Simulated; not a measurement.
A plane-wave DFT run (scalar-relativistic PAW potentials unless the input names others): input and command.

```yaml
crystal:
  lattice:
    - [2.6650344805, -9.0005286977, -0.0109095425]
    - [2.6650344805, 9.0005286977, -0.0109095425]
    - [-0.9125560604, 0.0, 5.2179683603]
  atoms:
    - { symbol: Al, position: [0.8541513957, 0.8541513957, 0.4899320187] }
    - { symbol: Al, position: [0.4978019565, 0.4978019565, 0.8496203086] }
    - { symbol: Al, position: [0.2618810375, 0.4159361242, 0.3152908043] }
    - { symbol: Al, position: [0.4159361242, 0.2618810375, 0.3152908043] }
    - { symbol: Al, position: [0.0680545689, 0.3037866766, 0.7859063338] }
    - { symbol: Al, position: [0.3037866766, 0.0680545689, 0.7859063338] }
    - { symbol: Al, position: [0.6924168138, 0.936957696, 0.1908116423] }
    - { symbol: Al, position: [0.936957696, 0.6924168138, 0.1908116423] }
    - { symbol: Al, position: [0.0841426435, 0.5569699996, 0.4171392079] }
    - { symbol: Al, position: [0.5569699996, 0.0841426435, 0.4171392079] }
    - { symbol: Al, position: [0.7265816447, 0.2258963617, 0.9253581655] }
    - { symbol: Al, position: [0.2258963617, 0.7265816447, 0.9253581655] }
    - { symbol: W, position: [0.0109137215, 0.0109137215, 0.0085748825] }
    - { symbol: W, position: [0.5328217052, 0.8070050345, 0.6683018514] }
    - { symbol: W, position: [0.8070050345, 0.5328217052, 0.6683018514] }
basis:
  ecutwfc: 420
kpoints:
  mp_grid: { grid: [8, 8, 8] }
hamiltonian:
  xc: pbe
scf:
  occupations: { method: gaussian, width: 0.1 }
  conv_thr: 400
  max_iter: 60
output:
  forces: true
  eigenvalues: true
  stress: true
```

```bash
dft run input.yaml --threads 4 --pin off --max-ram 9216MiB --backend cpu --events-out ev --progress --plain --runs-dir out
```

Task: What is wrong with this input?

Result: The program refuses it, because of a keyword of another program (scf.conv_thr: not typed → 400). Without that key it is accepted.

Abridged log:
```
Error: YAML parse error: error: line 30 column 3: unknown field `conv_thr`, expected one of max_iter, algorithm, n_extra_bands, self_checks, convergence, lower_state_search, omitted_lower_state_checks, lower_solution_reach, mixing, occupations, eigensolver, initial_density, exx
  --> <input>:30:3
   |
28 | scf:
29 |   occupations: { method: gaussian, width: 0.1 }
30 |   conv_thr: 400
   |   ^ unknown field `conv_thr`, expected one of max_iter, algorithm, n_extra_bands, self_checks, convergence, lower_state_search, omitted_lower_state_checks, lower_solution_reach, mixing, occupations, eigensolver, initial_density, exx
31 |   max_iter: 60
32 | output:
   |
```